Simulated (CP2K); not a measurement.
# GaAs (P6_3mc) in CP2K: notebook, part 2 of 3

CP2K 2026.2. Earlier steps stand in the parts before.

## (6) Single point, LDA, 22.81 Å³/atom (strain 3 of 0.003)

File gaas_elastic.inp:

```
&GLOBAL
  PROJECT gaas_elastic
  RUN_TYPE ENERGY_FORCE
  PRINT_LEVEL LOW
&END GLOBAL
&FORCE_EVAL
  METHOD QS
  STRESS_TENSOR ANALYTICAL
  &DFT
    BASIS_SET_FILE_NAME BASIS_MOLOPT_UZH
    POTENTIAL_FILE_NAME GTH_POTENTIALS
    WFN_RESTART_FILE_NAME previous-RESTART.kp
    &MGRID
      CUTOFF 450
      REL_CUTOFF 60
      NGRIDS 5
    &END MGRID
    &QS
      METHOD GPW
      EPS_DEFAULT 1.0E-10
    &END QS
    &KPOINTS
      SCHEME MONKHORST-PACK 6 6 3
      GAMMA_CENTERED T
      SYMMETRY T
      SYMMETRY_BACKEND SPGLIB
    &END KPOINTS
    &SCF
      SCF_GUESS RESTART
      EPS_SCF 1.0E-6
      MAX_SCF 100
      ADDED_MOS 14
      CHOLESKY OFF
      EPS_EIGVAL 1.0E-7
      &DIAGONALIZATION ON
        ALGORITHM STANDARD
      &END DIAGONALIZATION
      &MIXING ON
        METHOD BROYDEN_MIXING
        ALPHA 0.4
        BETA 1.5
        NBUFFER 8
      &END MIXING
      &SMEAR ON
        METHOD FERMI_DIRAC
        ELECTRONIC_TEMPERATURE 580.23
      &END SMEAR
    &END SCF
    &XC
      &XC_FUNCTIONAL
        &LDA_X
        &END LDA_X
        &LDA_C_PW
        &END LDA_C_PW
      &END XC_FUNCTIONAL
    &END XC
    &PRINT
      &KPOINTS ON
      &END KPOINTS
      &MULLIKEN ON
      &END MULLIKEN
      &MO ON
        ENERGIES T
        OCCUPATION_NUMBERS T
        &EACH
          QS_SCF 0
        &END EACH
        ADD_LAST NUMERIC
      &END MO
    &END PRINT
  &END DFT
  &SUBSYS
    &CELL
      ABC 3.9935904432 3.9935904432 6.6058675176
      ALPHA_BETA_GAMMA 90.0000000000 90.0000000000 120.0000000002
      PERIODIC XYZ
    &END CELL
    &COORD
      As  1.9967952218 1.1528502586 5.7736332437
      As  -0.0000000002 2.3057005175 2.4706994849
      Ga  1.9967952218 1.1528502586 3.3028287255
      Ga  -0.0000000002 2.3057005175 6.6057624843
    &END COORD
    &KIND As
      BASIS_SET TZVP-MOLOPT-PBE-GTH-q5
      POTENTIAL GTH-PADE-q5
    &END KIND
    &KIND Ga
      BASIS_SET TZVP-MOLOPT-PBE-GTH-q13
      POTENTIAL GTH-PADE-q13
    &END KIND
    &PRINT
      &ATOMIC_COORDINATES ON
      &END ATOMIC_COORDINATES
      &CELL ON
      &END CELL
    &END PRINT
  &END SUBSYS
  &PRINT
    &FORCES ON
    &END FORCES
    &STRESS_TENSOR ON
    &END STRESS_TENSOR
  &END PRINT
&END FORCE_EVAL
```

Potentials or basis: GTH_POTENTIALS As GTH-PADE-q5, Ga GTH-PADE-q13; TZVP-MOLOPT-PBE-GTH basis.

The run is started by

```sh
OMP_NUM_THREADS=1 cp2k.psmp -i gaas_elastic.inp -o gaas_elastic.out
```

The run converged. Its results:

* Free energy: -4404.2313 eV
* Pressure: -2.3 GPa
* Largest force: 0.027 eV/Å
* Band gap on the k mesh: 0.21 eV, direct
* Mulliken charges: As +0.65; Ga -0.65 e

Caveat: Mulliken charges move with the basis; the basis of atomic orbitals isn't converged, which shifts pressures, moduli and gaps.

## (7) Single point, LDA, 22.67 Å³/atom (strain 3 of -0.003)

Edit gaas_elastic.inp of step 6 so:

```diff
@@ -73,3 +73,3 @@
     &CELL
-      ABC 3.9935904432 3.9935904432 6.6058675176
+      ABC 3.9935904432 3.9935904432 6.5663508624
       ALPHA_BETA_GAMMA 90.0000000000 90.0000000000 120.0000000002
@@ -78,6 +78,6 @@
     &COORD
-      As  1.9967952218 1.1528502586 5.7736332437
-      As  -0.0000000002 2.3057005175 2.4706994849
-      Ga  1.9967952218 1.1528502586 3.3028287255
-      Ga  -0.0000000002 2.3057005175 6.6057624843
+      As  1.9967952218 1.1528502586 5.7390950587
+      As  -0.0000000002 2.3057005175 2.4559196275
+      Ga  1.9967952218 1.1528502586 3.2830710262
+      Ga  -0.0000000002 2.3057005175 6.5662464574
     &END COORD
```

The run is started by

```sh
OMP_NUM_THREADS=1 cp2k.psmp -i gaas_elastic.inp -o gaas_elastic.out
```

The run converged. Its results:

```yaml
Free_energy: -4404.2387 eV
Pressure: -1.9 GPa
Largest_force: 0.015 eV/Å
Band_gap_on_the_k_mesh: 0.26 eV, direct
Mulliken_charges: As +0.66; Ga -0.66 e
```

Caveat: Mulliken charges move with the basis; the basis of atomic orbitals isn't converged, which shifts pressures, moduli and gaps.

## (8) Single point, LDA, 22.74 Å³/atom (strain 4 of 0.003)

Edit gaas_elastic.inp of step 7 so:

```diff
@@ -73,4 +73,4 @@
     &CELL
-      ABC 3.9935904432 3.9935904432 6.5663508624
-      ALPHA_BETA_GAMMA 90.0000000000 90.0000000000 120.0000000002
+      ABC 3.9935904432 3.9935938128 6.5861165994
+      ALPHA_BETA_GAMMA 89.8511413234 90.0000000000 119.9999720889
       PERIODIC XYZ
@@ -78,6 +78,6 @@
     &COORD
-      As  1.9967952218 1.1528502586 5.7390950587
-      As  -0.0000000002 2.3057005175 2.4559196275
-      Ga  1.9967952218 1.1528502586 3.2830710262
-      Ga  -0.0000000002 2.3057005175 6.5662464574
+      As  1.9967952218 1.1701206286 5.7563447235
+      As  -0.0000000002 2.3130930318 2.4633012425
+      Ga  1.9967952218 1.1627303941 3.2929387622
+      Ga  -0.0000000002 2.3254611027 6.5859822431
     &END COORD
```

The run is started by

```sh
OMP_NUM_THREADS=1 cp2k.psmp -i gaas_elastic.inp -o gaas_elastic.out
```

The run converged. Its results:

```yaml
Free_energy: -4404.2353 eV
Pressure: -2.1 GPa
Largest_force: 0.015 eV/Å
Band_gap_on_the_k_mesh: 0.23 eV, direct
Mulliken_charges: As +0.65; Ga -0.65 e
```

Caveat: Mulliken charges move with the basis; the basis of atomic orbitals isn't converged, which shifts pressures, moduli and gaps.

## (9) Single point, LDA, 22.74 Å³/atom (strain 4 of -0.003)

Edit gaas_elastic.inp of step 8 so:

```diff
@@ -74,3 +74,3 @@
       ABC 3.9935904432 3.9935938128 6.5861165994
-      ALPHA_BETA_GAMMA 89.8511413234 90.0000000000 119.9999720889
+      ALPHA_BETA_GAMMA 90.1488586766 90.0000000000 119.9999720889
       PERIODIC XYZ
@@ -78,6 +78,6 @@
     &COORD
-      As  1.9967952218 1.1701206286 5.7563447235
-      As  -0.0000000002 2.3130930318 2.4633012425
-      Ga  1.9967952218 1.1627303941 3.2929387622
-      Ga  -0.0000000002 2.3254611027 6.5859822431
+      As  1.9967952218 1.1355824825 5.7563447235
+      As  -0.0000000002 2.2983131911 2.4633012425
+      Ga  1.9967952218 1.1429727170 3.2929387622
+      Ga  -0.0000000002 2.2859451202 6.5859822431
     &END COORD
```

Potentials or basis: GTH_POTENTIALS As GTH-PADE-q5, Ga GTH-PADE-q13; TZVP-MOLOPT-PBE-GTH basis.

The run is started by

```sh
OMP_NUM_THREADS=1 cp2k.psmp -i gaas_elastic.inp -o gaas_elastic.out
```

Results (log left out):

* Free energy: -4404.2353 eV
* Pressure: -2.1 GPa
* Largest force: 0.015 eV/Å
* Band gap on the k mesh: 0.23 eV, direct
* Mulliken charges: As +0.65; Ga -0.65 e

Caveat: Mulliken charges move with the basis; the basis of atomic orbitals isn't converged, which shifts pressures, moduli and gaps.

## (10) Single point, LDA, 22.74 Å³/atom (strain 5 of 0.003)

Edit gaas_elastic.inp of step 9 so:

```diff
@@ -73,4 +73,4 @@
     &CELL
-      ABC 3.9935904432 3.9935938128 6.5861165994
-      ALPHA_BETA_GAMMA 90.1488586766 90.0000000000 119.9999720889
+      ABC 3.9935949360 3.9935915664 6.5861165994
+      ALPHA_BETA_GAMMA 90.0859435801 89.8281127899 120.0000279112
       PERIODIC XYZ
@@ -78,6 +78,6 @@
     &COORD
-      As  1.9967952218 1.1355824825 5.7563447235
-      As  -0.0000000002 2.2983131911 2.4633012425
-      Ga  1.9967952218 1.1429727170 3.2929387622
-      Ga  -0.0000000002 2.2859451202 6.5859822431
+      As  2.0140665413 1.1528502587 5.7563447235
+      As  0.0073899202 2.3057005176 2.4633012425
+      Ga  2.0066763067 1.1528502586 3.2929387622
+      Ga  0.0197579910 2.3057005176 6.5859822431
     &END COORD
```

The run is started by

```sh
OMP_NUM_THREADS=1 cp2k.psmp -i gaas_elastic.inp -o gaas_elastic.out
```

Results (log left out):

```
Free energy            : -4404.2353 eV
Pressure               : -2.1 GPa
Largest force          : 0.015 eV/Å
Band gap on the k mesh : 0.23 eV, direct
Mulliken charges       : As +0.65; Ga -0.65 e
```

Caveat: Mulliken charges move with the basis; the basis of atomic orbitals isn't converged, which shifts pressures, moduli and gaps.

## (11) Single point, LDA, 22.74 Å³/atom (strain 5 of -0.003)

Edit gaas_elastic.inp of step 10 so:

```diff
@@ -74,3 +74,3 @@
       ABC 3.9935949360 3.9935915664 6.5861165994
-      ALPHA_BETA_GAMMA 90.0859435801 89.8281127899 120.0000279112
+      ALPHA_BETA_GAMMA 89.9140564199 90.1718872101 120.0000279112
       PERIODIC XYZ
@@ -78,6 +78,6 @@
     &COORD
-      As  2.0140665413 1.1528502587 5.7563447235
-      As  0.0073899202 2.3057005176 2.4633012425
-      Ga  2.0066763067 1.1528502586 3.2929387622
-      Ga  0.0197579910 2.3057005176 6.5859822431
+      As  1.9795283951 1.1528502585 5.7563447235
+      As  -0.0073899206 2.3057005175 2.4633012425
+      Ga  1.9869186297 1.1528502585 3.2929387622
+      Ga  -0.0197579914 2.3057005174 6.5859822431
     &END COORD
```

The run is started by

```sh
OMP_NUM_THREADS=1 cp2k.psmp -i gaas_elastic.inp -o gaas_elastic.out
```

Results (log left out):

```
Free energy            : -4404.2353 eV
Pressure               : -2.1 GPa
Largest force          : 0.015 eV/Å
Band gap on the k mesh : 0.23 eV, direct
Mulliken charges       : As +0.65; Ga -0.65 e
```

Caveat: Mulliken charges move with the basis; the basis of atomic orbitals isn't converged, which shifts pressures, moduli and gaps.

## (12) Single point, LDA, 22.74 Å³/atom (strain 6 of 0.003)

Edit gaas_elastic.inp of step 11 so:

```diff
@@ -73,4 +73,4 @@
     &CELL
-      ABC 3.9935949360 3.9935915664 6.5861165994
-      ALPHA_BETA_GAMMA 89.9140564199 90.1718872101 120.0000279112
+      ABC 3.9935949360 3.9884037417 6.5861091900
+      ALPHA_BETA_GAMMA 90.0000000000 90.0000000000 119.8710286730
       PERIODIC XYZ
@@ -78,6 +78,6 @@
     &COORD
-      As  1.9795283951 1.1528502585 5.7563447235
-      As  -0.0073899206 2.3057005175 2.4633012425
-      Ga  1.9869186297 1.1528502585 3.2929387622
-      Ga  -0.0197579914 2.3057005174 6.5859822431
+      As  2.0002560151 1.1528463678 5.7563641512
+      As  0.0069170936 2.3056927358 2.4633095562
+      Ga  2.0002560151 1.1528463678 3.2929498759
+      Ga  0.0069170936 2.3056927358 6.5860044709
     &END COORD
```

Potentials or basis: GTH_POTENTIALS As GTH-PADE-q5, Ga GTH-PADE-q13; TZVP-MOLOPT-PBE-GTH basis.

The run is started by

```sh
OMP_NUM_THREADS=1 cp2k.psmp -i gaas_elastic.inp -o gaas_elastic.out
```

It converged, with:

```
Free energy            : -4404.2352 eV
Pressure               : -2.1 GPa
Largest force          : 0.020 eV/Å
Band gap on the k mesh : 0.23 eV, direct
Mulliken charges       : As +0.65; Ga -0.65 e
```

Caveat: Mulliken charges move with the basis; the basis of atomic orbitals isn't converged, which shifts pressures, moduli and gaps.

## (13) Single point, LDA, 22.74 Å³/atom (strain 6 of -0.003)

Edit gaas_elastic.inp of step 12 so:

```diff
@@ -73,4 +73,4 @@
     &CELL
-      ABC 3.9935949360 3.9884037417 6.5861091900
-      ALPHA_BETA_GAMMA 90.0000000000 90.0000000000 119.8710286730
+      ABC 3.9935949360 3.9987793911 6.5861091900
+      ALPHA_BETA_GAMMA 90.0000000000 90.0000000000 120.1288596826
       PERIODIC XYZ
@@ -78,6 +78,6 @@
     &COORD
-      As  2.0002560151 1.1528463678 5.7563641512
-      As  0.0069170936 2.3056927358 2.4633095562
-      Ga  2.0002560151 1.1528463678 3.2929498759
-      Ga  0.0069170936 2.3056927358 6.5860044709
+      As  1.9933389213 1.1528463677 5.7563641512
+      As  -0.0069170940 2.3056927358 2.4633095562
+      Ga  1.9933389213 1.1528463677 3.2929498759
+      Ga  -0.0069170940 2.3056927358 6.5860044709
     &END COORD
```

The run is started by

```sh
OMP_NUM_THREADS=1 cp2k.psmp -i gaas_elastic.inp -o gaas_elastic.out
```

Results (log left out):

```
Free energy            : -4404.2352 eV
Pressure               : -2.1 GPa
Largest force          : 0.020 eV/Å
Band gap on the k mesh : 0.23 eV, direct
Mulliken charges       : As +0.65; Ga -0.65 e
```

Caveat: Mulliken charges move with the basis; the basis of atomic orbitals isn't converged, which shifts pressures, moduli and gaps.

## (14) Elastic constants, LDA, 22.74 Å³/atom

No new run: the results of the series are fitted here.

The run converged. Its results:

| Item | Value |
| --- | --- |
| Voigt bulk modulus | 62 GPa |

Caveat: the ions weren't relaxed under strain, which makes shear constants too stiff where sites are free; the basis of atomic orbitals isn't converged, which shifts pressures, moduli and gaps.

[end of part 2 of 3]
